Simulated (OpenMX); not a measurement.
# TiAu (P-6m2) in OpenMX: reference runs

Aim: a first look at TiAu with PBE, on the cell as given and on a disturbed one.

Everything below comes from runs of OpenMX 3.8.5. Logs are shortened: lines on timing, memory, paths and dates and some standing lists are left out, and cuts for length are marked.

## (1) The crystal as given

Symmetry: P-6m2, No. 187, hexagonal system. The conventional cell has a = 2.986 Å, b = 2.986 Å, c = 4.554 Å, α = 90.00°, β = 90.00°, γ = 120.00°. Au (site symmetry -6m2) is surrounded by 6 Ti at 2.86 Å and 6 Au at 2.99 Å. Ti (site symmetry -6m2) is surrounded by 6 Au at 2.86 Å and 6 Ti at 2.99 Å.

Measurements of this composition are mostly on another form, of space group No. 51.

## (2) Single point, PBE

TiAu.dat reads:

```
System.CurrrentDirectory             ./
System.Name                          TiAu
DATA.PATH                            ./DFT_DATA13
level.of.stdout                      1
level.of.fileout                     0
Species.Number                       2
<Definition.of.Atomic.Species
  Au  Au7.0-s3p2d2f1         Au_PBE13
  Ti  Ti7.0-s3p2d2           Ti_PBE13
Definition.of.Atomic.Species>

Atoms.Number                         2
Atoms.SpeciesAndCoordinates.Unit     FRAC
<Atoms.SpeciesAndCoordinates
    1  Au    0.3333333333    0.6666666667    0.5000000000   8.500  8.500
    2  Ti    0.0000000000    0.0000000000    0.0000000000   6.000  6.000
Atoms.SpeciesAndCoordinates>

Atoms.UnitVectors.Unit               Ang
<Atoms.UnitVectors
     2.9864759274    0.0000000000    0.0000000000
    -1.4932379637    2.5863640209    0.0000000000
     0.0000000000    0.0000000000    4.5540180000
Atoms.UnitVectors>

scf.XcType                           GGA-PBE
scf.SpinPolarization                 off
scf.ElectronicTemperature            580.226
scf.energycutoff                     400.0
scf.maxIter                          100
scf.EigenvalueSolver                 band
scf.Kgrid                            11 11 7
scf.Mixing.Type                      rmm-diisk
scf.Init.Mixing.Weight               0.05
scf.Min.Mixing.Weight                0.001
scf.Max.Mixing.Weight                0.3
scf.Mixing.History                   25
scf.Mixing.StartPulay                8
scf.criterion                        1.0e-8
scf.stress.tensor                    on
MD.Type                              nomd
```

Potentials or basis: OpenMX 2013 PBE set, Au7.0-s3p2d2f1, Ti7.0-s3p2d2, grid cutoff 400 Ry.

Run with:

```bash
openmx TiAu.dat -nt 1 > TiAu.std
```

TiAu.out:

```text
Required cutoff energy (Ryd) for 3D-grids = 400.0000
      Used cutoff energy (Ryd) for 3D-grids = 423.0802, 423.0802, 388.5976
  Num. of grids of a-, b-, and c-axes = 32, 32, 54

  Num.Grid1.    32
  Num.Grid2.    32
  Num.Grid3.    54

  Cell_Volume =    237.377700661070 (Bohr^3)
  GridVol     =      0.004292854830 (Bohr^3)
  Cell vectors (bohr) of the grid cell (gtv)
    gtv_a =  0.176363161696,  0.000000000000,  0.000000000000
    gtv_b = -0.088181580848,  0.152734978319,  0.000000000000
    gtv_c =  0.000000000000,  0.000000000000,  0.159367521612
    |gtv_a| =  0.176363161696
    |gtv_b| =  0.176363161695
    |gtv_c| =  0.159367521612

***********************************************************

***********************************************************
                  SCF history at MD= 1
***********************************************************

   SCF=   1  NormRD=  1.000000000000  Uele= -30.443412916755
   SCF=   2  NormRD=  1.598577942879  Uele= -30.606408813320
   SCF=   3  NormRD=  1.498780573310  Uele= -30.635494132598
   SCF=   4  NormRD=  0.905395006502  Uele= -30.870748992193
   SCF=   5  NormRD=  0.626766344849  Uele= -31.123638531761
   SCF=   6  NormRD=  0.352403992463  Uele= -31.379233148590
   SCF=   7  NormRD=  0.223473962906  Uele= -31.490739153700
   SCF=   8  NormRD=  0.151843855434  Uele= -31.540040543017
   SCF=   9  NormRD=  0.023108112732  Uele= -31.578374947955
   SCF=  10  NormRD=  0.026158468672  Uele= -31.586412884672
   SCF=  11  NormRD=  0.005157482905  Uele= -31.584626329397
   SCF=  12  NormRD=  0.000359066860  Uele= -31.584592262974
   SCF=  13  NormRD=  0.000025081216  Uele= -31.584556984943
   SCF=  14  NormRD=  0.000007097686  Uele= -31.584554155837
   SCF=  15  NormRD=  0.000002432470  Uele= -31.584553966125
   SCF=  16  NormRD=  0.000000097935  Uele= -31.584554133098
   SCF=  17  NormRD=  0.000000029599  Uele= -31.584554121514
   SCF=  18  NormRD=  0.000000002221  Uele= -31.584554119107

***********************************************************
        Total energy (Hartree) at MD = 1
***********************************************************

  Uele.        -31.584554119107

  Ukin.         63.154497319668
  UH0.       -2129.882574372988
  UH1.           0.018350322842
  Una.         -63.345887710417
  Unl.          -5.412962125188
  Uxc0.        -12.088859907847
  Uxc1.        -12.088859907847
  Ucore.      1994.758487864749
[... 141 lines left out ...]
   sum over m      0.004573140  0.004573140   0.009146279   0.000000000
  s           2    0.003854586  0.003854586   0.007709173   0.000000000
   sum over m      0.003854586  0.003854586   0.007709173   0.000000000
   sum over m+mul  0.448847214  0.448847214   0.897694428   0.000000000
  px          0    0.989124446  0.989124446   1.978248893   0.000000000
  py          0    0.989120242  0.989120242   1.978240484   0.000000000
  pz          0    0.989545281  0.989545281   1.979090563   0.000000000
   sum over m      2.967789970  2.967789970   5.935579939   0.000000000
  px          1    0.119353125  0.119353125   0.238706249   0.000000000
  py          1    0.119397755  0.119397755   0.238795510   0.000000000
  pz          1    0.124427676  0.124427676   0.248855353   0.000000000
   sum over m      0.363178556  0.363178556   0.726357112   0.000000000
   sum over m+mul  3.330968526  3.330968526   6.661937051   0.000000000
  d3z^2-r^2   0    0.931354184  0.931354184   1.862708369   0.000000000
  dx^2-y^2    0    0.947317662  0.947317662   1.894635324   0.000000000
  dxy         0    0.947490632  0.947490632   1.894981263   0.000000000
  dxz         0    0.934263757  0.934263757   1.868527513   0.000000000
  dyz         0    0.934258214  0.934258214   1.868516429   0.000000000
   sum over m      4.694684449  4.694684449   9.389368898   0.000000000
  d3z^2-r^2   1    0.002479819  0.002479819   0.004959637   0.000000000
  dx^2-y^2    1    0.001456897  0.001456897   0.002913794   0.000000000
  dxy         1    0.001461656  0.001461656   0.002923313   0.000000000
  dxz         1    0.005387056  0.005387056   0.010774112   0.000000000
  dyz         1    0.005356318  0.005356318   0.010712635   0.000000000
   sum over m      0.016141746  0.016141746   0.032283492   0.000000000
   sum over m+mul  4.710826195  4.710826195   9.421652389   0.000000000
  f5z^2-3r^2  0    0.011584899  0.011584899   0.023169799   0.000000000
  f5xz^2-xr^2 0    0.004167444  0.004167444   0.008334888   0.000000000
  f5yz^2-yr^2 0    0.004163178  0.004163178   0.008326356   0.000000000
  fzx^2-zy^2  0    0.006256165  0.006256165   0.012512330   0.000000000
  fxyz        0    0.006273992  0.006273992   0.012547984   0.000000000
  fx^3-3*xy^2 0    0.007149834  0.007149834   0.014299668   0.000000000
  f3yx^2-y^3  0    0.009232646  0.009232646   0.018465293   0.000000000
   sum over m      0.048828159  0.048828159   0.097656318   0.000000000
   sum over m+mul  0.048828159  0.048828159   0.097656318   0.000000000

    2   Ti          Up spin      Down spin     Sum           Diff
            multiple
  s           0    0.995482944  0.995482944   1.990965887   0.000000000
   sum over m      0.995482944  0.995482944   1.990965887   0.000000000
  s           1    0.317049759  0.317049759   0.634099519   0.000000000
   sum over m      0.317049759  0.317049759   0.634099519   0.000000000
  s           2    0.006637747  0.006637747   0.013275494   0.000000000
   sum over m      0.006637747  0.006637747   0.013275494   0.000000000
   sum over m+mul  1.319170450  1.319170450   2.638340900   0.000000000
  px          0    0.983926175  0.983926175   1.967852350   0.000000000
  py          0    0.983945025  0.983945025   1.967890051   0.000000000
  pz          0    0.989916240  0.989916240   1.979832480   0.000000000
   sum over m      2.957787440  2.957787440   5.915574881   0.000000000
  px          1    0.106368524  0.106368524   0.212737048   0.000000000
  py          1    0.106371903  0.106371903   0.212743806   0.000000000
  pz          1    0.140850350  0.140850350   0.281700700   0.000000000
   sum over m      0.353590777  0.353590777   0.707181554   0.000000000
   sum over m+mul  3.311378218  3.311378218   6.622756435   0.000000000
  d3z^2-r^2   0    0.210768001  0.210768001   0.421536001   0.000000000
  dx^2-y^2    0    0.297835871  0.297835871   0.595671742   0.000000000
  dxy         0    0.300127707  0.300127707   0.600255414   0.000000000
  dxz         0    0.281559870  0.281559870   0.563119741   0.000000000
  dyz         0    0.281316138  0.281316138   0.562632275   0.000000000
   sum over m      1.371607587  1.371607587   2.743215174   0.000000000
  d3z^2-r^2   1   -0.005082093 -0.005082093  -0.010164185   0.000000000
  dx^2-y^2    1   -0.008291403 -0.008291403  -0.016582806   0.000000000
  dxy         1   -0.008237987 -0.008237987  -0.016475974   0.000000000
  dxz         1   -0.010017225 -0.010017225  -0.020034450   0.000000000
  dyz         1   -0.009997640 -0.009997640  -0.019995281   0.000000000
   sum over m     -0.041626348 -0.041626348  -0.083252696   0.000000000
   sum over m+mul  1.329981239  1.329981239   2.659962478   0.000000000

***********************************************************
       xyz-coordinates (Ang) and forces (Hartree/Bohr)
***********************************************************

<coordinates.forces
  2
    1    Au    -0.00000   1.72424   2.27701   0.000008104658 -0.000002310465  0.000000001058
    2    Ti     0.00000   0.00000   0.00000  -0.000008674585  0.000002637068 -0.000000000847
coordinates.forces>

***********************************************************
       Fractional coordinates of the final structure
***********************************************************

     1     Au     0.33333333330000   0.66666666670000   0.50000000000000
     2     Ti     0.00000000000000   0.00000000000000   0.00000000000000
```

It took 2.2 min on 1 thread of Arm Neoverse V2, shared host; peak memory 0.84 GiB.

What came out:

```
Free energy            : -4486.8555 eV
Pressure               : -0.7 GPa
Band gap on the k mesh : none (metal or under the smearing width)
Mulliken charges       : Au -0.08; Ti +0.08 e
```

Caveat: Mulliken charges move with the basis; the basis of atomic orbitals isn't converged, which shifts pressures, moduli and gaps.

## (3) Single point, PBE (atoms moved at random, drawn with an rms of 0.05 Å)

TiAu.dat: that of step 2 with these lines changed.

```diff
@@ -14,4 +14,4 @@
 <Atoms.SpeciesAndCoordinates
-    1  Au    0.3333333333    0.6666666667    0.5000000000   8.500  8.500
-    2  Ti    0.0000000000    0.0000000000    0.0000000000   6.000  6.000
+    1  Au    0.3206380000    0.6572250000    0.5038520000   8.500  8.500
+    2  Ti    0.0145230000    0.0134190000   -0.0060510000   6.000  6.000
 Atoms.SpeciesAndCoordinates>
```

Potentials or basis: OpenMX 2013 PBE set, Au7.0-s3p2d2f1, Ti7.0-s3p2d2, grid cutoff 400 Ry.

Run with:

```bash
openmx TiAu.dat -nt 1 > TiAu.std
```

Run time: 2.2 min. Hardware: 1 thread of Arm Neoverse V2, shared host; peak memory 0.84 GiB.

Results (log left out):

```
Free energy            : -4486.8424 eV
Pressure               : -0.5 GPa
Largest force          : 0.343 eV/Å
Band gap on the k mesh : none (metal or under the smearing width)
Mulliken charges       : Au -0.08; Ti +0.08 e
```

Forces in eV/Å, atoms in the order of the input:
```
Au   0.099  0.132 -0.300
Ti  -0.099 -0.130  0.300
```

Caveat: Mulliken charges move with the basis; the basis of atomic orbitals isn't converged, which shifts pressures, moduli and gaps.
